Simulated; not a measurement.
## A point defect in AlGaN2

These are results of DFT PBE, scalar-relativistic, plane waves, PAW, not measurements. (420 eV cutoff, 2×2×2 k-mesh, Gaussian smearing of 0.01 eV, collinear spin in charge 0 alone)

Host crystal, relaxed:

```cif
data_structure
_symmetry_space_group_name_H-M 'P 1'
_symmetry_Int_Tables_number 1
_cell_length_a 3.1722
_cell_length_b 3.1722
_cell_length_c 5.1428
_cell_angle_alpha 90.000
_cell_angle_beta 90.000
_cell_angle_gamma 120.000
_cell_volume 44.82
loop_
_atom_site_label
_atom_site_type_symbol
_atom_site_fract_x
_atom_site_fract_y
_atom_site_fract_z
_atom_site_occupancy
Al1 Al 0.00000 0.00000 0.99930 1
Ga1 Ga 0.66667 0.33333 0.49727 1
N1 N 0.66667 0.33333 0.11166 1
N2 N 0.00000 0.00000 0.62817 1
```

Supercell of 12 atoms, rows in host cell vectors: 0 0 1; 1 2 0; -2 -1 0. Atoms relax at the host's cell, keeping the symmetry that the supercell leaves at the site. The cell is small, so energies carry finite-size errors of tenths of an eV. The host's Kohn–Sham gap is 2.69 eV. Atoms are taken from and returned to the elements' standard states. Charged cells are corrected for image charges with the computed static dielectric tensor (mean 9.7) and aligned with the host's potential at far atoms (alignment terms reach 0.20 eV; the program doubts the alignment in some charges, where it is up to 0.20 eV). No band-filling term is added, and the Fermi level counts from the host's valence band top.

The defect is an interstitial at (0.312, 0.625, 0.292) of the host cell.

| charge | E_f at the valence band top (eV) | over the neutral state (eV) | moment (μB) | largest move (Å) | atoms near the site |
| --- | --- | --- | --- | --- | --- |
| +1 | 1.19 | -1.70 | 0.00 | 0.84 | 2 N at 1.47 Å, 1 Al at 1.73 Å |
| 0 | 2.89 | 0.00 | 0.75 | 0.27 | 3 Ga at 1.98 Å, 2 N at 2.19 Å, 1 N at 2.20 Å, 3 N at 2.39 Å |
| -1 | 4.79 | 1.90 | 0.00 | 0.46 | 3 Ga at 1.82 Å, 3 N at 2.33 Å, 3 N at 2.35 Å |

Among the charges computed the stable one is +1 at the valence band top, changing to 0 at 1.70 eV, changing to -1 at 1.90 eV. Other sites of the defect weren't tried. Fractional moments come from partly filled bands of the small cell.

Task: Which element is it? Judge by the nearest distance in charge 0 and covalent radii.
A. Mo
B. Ru
C. H
D. Sc
E. Cs

Result: C. The nearest neighbour is Ga at 1.98 Å, and the summed covalent radii with Ga are 3.66 Å for Cs, 1.53 Å for H, 2.76 Å for Mo, 2.68 Å for Ru, 2.92 Å for Sc, so H fits best. Bonds can miss such sums by a tenth of an ångström or more.

Cost: 4 runs of about 1.3 core-minutes in all, on Intel Xeon (Ice Lake) (shared hosts).